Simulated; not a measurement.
# Structures of Cs3O: which is lowest?

Plane-wave DFT with scalar-relativistic PAW potentials, cutoff 420 eV, Γ-centred meshes chosen by cell and gap, Gaussian smearing with energies taken to zero width. Every cell was relaxed (cell and atoms) in a run of its own, within the symmetry of its start. Functional: PBE.

Relaxed structures (starts from databases or built by putting these elements on another compound's sites):
A. P6_3/mmc, 8 atoms in the computed cell, a = 13.341 Å, c = 3.905 Å; sites (symmetry × multiplicity) Cs mm2 × 6, O -6m2 × 2; start: built
B. P6_3/mcm, 8 atoms in the computed cell, a = 8.893 Å, c = 7.500 Å; sites (symmetry × multiplicity) Cs m2m × 6, O -3.m × 2; start: database
C. P6/mmm, 4 atoms in the computed cell, a = 5.997 Å, c = 6.069 Å; sites (symmetry × multiplicity) Cs -6m2 × 2 + 6/mmm × 1, O 6/mmm × 1; start: built
D. R-3c, 8 atoms in the computed cell, a = 8.304 Å, c = 20.782 Å; sites (symmetry × multiplicity) Cs .2 × 18, O -3. × 6; start: built

Rank them by energy. Could pressure change the order?

| structure | group | E − E(lowest) (meV/atom) | V (Å³/atom) | gap on mesh (eV) |
| --- | --- | --- | --- | --- |
| B | P6_3/mcm | 0.0 | 64.21 | 0.00 |
| A | P6_3/mmc | 63 | 75.23 | 0.00 |
| D | R-3c | 130 | 51.71 | 0.00 |
| C | P6/mmm | 327 | 47.25 | 0.00 |

B is lowest, 63 meV/atom under A. D is denser by 12.51 Å³/atom, so pressure favours it: ΔE/ΔV, with ΔE in eV and 1 eV/Å³ = 160.2 GPa, gives about 1.7 GPa for equal enthalpy if both cells were rigid, a rough figure since the two compress differently. Other structures may lie lower than all of these, and vibrations aren't counted.

Spin-orbit coupling is left out, which matters for the bands of heavy elements. Spin polarisation was left out, and a magnetic state may lie lower.

Timing: 4 timed runs behind this (PBE cell relaxation; inputs of 4 to 8 atoms) took 57 s to 4.1 min of wall time each, on one thread of Arm Neoverse V1 or Arm Neoverse V2. Launch command: `dft run input.yaml --threads 1 --pin off --max-ram 2560MiB --backend cpu --events-out ev --progress --plain --runs-dir out`. The hosts were shared, and the program was a development build.
